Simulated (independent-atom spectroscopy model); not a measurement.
Simulated without chemical shifts from Dirac-Slater cross sections, dipole angular factors and TPP-2M paths; analyser transmission is flat. The TPP-2M gap parameter is set to 0, which shortens the paths if the solid is an insulator. Listed are full shells bound by more than 14 eV, with kinetic energy above 150 eV and area above 1 % of the strongest (a doublet is listed only if both partners pass the cuts on binding and kinetic energy, and then whole if its stronger partner passes 1 %); Auger lines and the 2s levels of N, O and F are left out, and shallow levels are bands in real solids. Conditions: photon energy 1486.7 eV, 45° between source and analyser; density 12.057 g/cm³.

**Question.** Every element of the compound shows at least one peak. Which elements are present, and in what ratio?

```tsv
binding energy (eV)	relative intensity
14.2	54.1
15.9	42.7
16.9	8.4
17.7	5.8
29.9	8.3
38.0	3.8
50.9	14.4
55.7	7.5
64.2	3.8
73.5	14.0
87.1	6.5
122.9	4.0
211.5	100.0
220.0	69.2
335.2	99.1
340.5	68.1
380.7	48.3
438.2	19.4
443.9	64.4
451.4	44.2
532.3	67.3
538.0	14.8
559.9	33.1
665.3	35.4
671.6	21.2
703.2	16.9
827.2	10.2
```

In this model the signal per atom, relative to the largest, is 0.777 for the peak at 211.5, 1.00 for the peak at 443.9, 0.770 for the peak at 335.2.

**Answer.** Hf₂InPd₂. Assignments: 14.2 Hf 4f7/2, 15.9 Hf 4f5/2, 16.9 In 4d5/2, 17.7 In 4d3/2, 29.9 Hf 5p3/2, 38.0 Hf 5p1/2, 50.9 Pd 4p3/2, 55.7 Pd 4p1/2, 64.2 Hf 5s, 73.5 In 4p, 87.1 Pd 4s, 122.9 In 4s, 211.5 Hf 4d5/2, 220.0 Hf 4d3/2, 335.2 Pd 3d5/2, 340.5 Pd 3d3/2, 380.7 Hf 4p3/2, 438.2 Hf 4p1/2, 443.9 In 3d5/2, 451.4 In 3d3/2, 532.3 Pd 3p3/2, 538.0 Hf 4s, 559.9 Pd 3p1/2, 665.3 In 3p3/2, 671.6 Pd 3s, 703.2 In 3p1/2, 827.2 In 3s. Intensity over signal per atom gives Hf 100.0/0.777 ≈ 130, In 64.4/1.00 ≈ 64, Pd 99.1/0.770 ≈ 130, in the ratio 2 : 1 : 2.
